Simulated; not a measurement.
# Ga2O3: comparing deformations

Computed with DFT r2SCAN, scalar-relativistic, plane waves, PAW. Settings: plane waves to 500 eV, k-mesh 6×6×6 (Γ-centred), Gaussian smearing 0.05 eV. No spin polarisation. Energies are free energies at this smearing, counted from the undisturbed cell; pressure is positive in compression.

The undisturbed cell (relaxed at this level; this form isn't the usual structure):

```xyz
10
Lattice="2.4923 1.4389 4.4807 -2.4923 1.4389 4.4807 0.0000 -2.8779 4.4807" Properties=species:S:1:pos:R:3 pbc="T T T"
Ga    0.0000    0.0000    4.7773
Ga    0.0000    0.0000    1.9437
Ga    0.0000    0.0000    8.6647
Ga    0.0000    0.0000   11.4983
O    -0.9788    1.4389    7.8412
O    -0.7567   -1.5672    7.8412
O     1.7356    0.1282    7.8412
O     0.9788   -1.4389    5.6008
O     0.7567    1.5672    5.6008
O    -1.7356   -0.1282    5.6008
```

The cell is strained by ε times a Voigt pattern (xx, yy, zz, yz, xz, xy; engineering shear) with fractional coordinates fixed. τ = (1/V0) dE/dε comes from the stress tensor. Of each scan, only the three points used here are listed.

```
           pattern        ε  τ (GPa)
(1, 1, 0, 0, 0, 0)  -0.0250   -33.64
(1, 1, 0, 0, 0, 0)   0.0000     0.02
(1, 1, 0, 0, 0, 0)   0.0250    27.70
(0, 0, 1, 0, 0, 0)  -0.0250   -10.49
(0, 0, 1, 0, 0, 0)   0.0000     0.01
(0, 0, 1, 0, 0, 0)   0.0250     9.41
(0, 0, 0, 1, 0, 0)  -0.0150    -1.61
(0, 0, 0, 1, 0, 0)   0.0000     0.00
(0, 0, 0, 1, 0, 0)   0.0150     1.60
```

Task: Which constants do the scans give, and which deformation costs least for the same size of strain tensor?

Result: The slope dτ/dε at zero (parabola through three points) is pᵀCp: (1, 1, 0, 0, 0, 0) gives C11 + C22 + 2 C12 = 1227 GPa; (0, 0, 1, 0, 0, 0) gives C33 = 398 GPa; (0, 0, 0, 1, 0, 0) gives C44 = 107 GPa. The size of the strain tensor, ε:ε, is ε² times 2.0, 1.0, 0.5. Per unit of it the stiffnesses are 613, 398, 214 GPa, so (0, 0, 0, 1, 0, 0) is the softest of these: at ε:ε = (1 %)² the quadratic term costs 0.64 meV/atom against 1.85 for the stiffest. These are clamped-ion values.

Forces appear on the atoms along this scan, and letting them relax would lower the energy and soften the response.

Run times: 34 of the runs behind this (r2SCAN single point; inputs of 10 atoms) took 6.9 to 19 s of wall time each (median 9.4 s), on 2 threads of virtual AMD Turin (Zen 5). Launch command: `dft run input.yaml --threads 2 --pin off --max-ram 5120MiB --backend cpu --events-out ev --progress --plain --runs-dir out`. The hosts were shared, so the times are rough. The program was a development build.
